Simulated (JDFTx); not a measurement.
The system is CaF2 (Fluorite).

```xyz
3
Lattice="0.0000 2.7310 2.7310 2.7310 0.0000 2.7310 2.7310 2.7310 0.0000" Properties=species:S:1:pos:R:3 pbc="T T T"
Ca    0.0000    0.0000    0.0000
F     4.0965    4.0965    4.0965
F     1.3655    1.3655    1.3655
```

```yaml
Program: JDFTx 1.7.0 (patched build)
Task: single point
Functional: PBEsol
Potentials_or_basis: PseudoDojo-SR-PBEsol-0.4.1-standard with smoothed tails
Cutoff: 1143 eV
Density_cutoff: 9143 eV
k_mesh: 8 × 8 × 8
Occupations: fermi-dirac, width 0.05 eV
Spin: no spin polarisation
```

On this cell: pressure -2.1 GPa; largest force zero by symmetry; band gap on the k mesh 7.14 eV, indirect (least direct gap 7.40 eV).

The same run follows on a disturbed copy (atoms moved at random, drawn with an rms of 0.05 Å):

```xyz
3
Lattice="0.0000 2.7310 2.7310 2.7310 0.0000 2.7310 2.7310 2.7310 0.0000" Properties=species:S:1:pos:R:3 pbc="T T T"
Ca   -0.0491    0.0212    0.0300
F     4.1303    4.0994    4.0892
F     1.3152    1.3500    1.3442
```

Problem. What does the disturbed cell give?

Solution. The energy moves by +7.2 meV/atom; pressure -1.8 GPa; largest force 0.370 eV/Å; band gap on the k mesh 7.12 eV, indirect (least direct gap 7.37 eV).

Forces on the atoms (eV/Å):
```
Ca   0.149 -0.138 -0.189
F   -0.365  0.022  0.056
F    0.216  0.116  0.133
```

Stress tensor (GPa, compression positive):
```
-1.71  0.02  0.01
 0.02 -1.87  0.76
 0.01  0.76 -1.90
```

Caveats: the empty levels aren't tightly converged.

A k mesh can miss the band edges.

Run times: of two timed runs behind this (PBEsol single point; inputs of 3 atoms), the shorter needed 2.5 min of wall time and the longer 21 min, on one thread of Arm Neoverse V2. Launch command: `jdftx -c 1 -i CaF2.in -o CaF2.out`. The hosts were shared with other jobs.
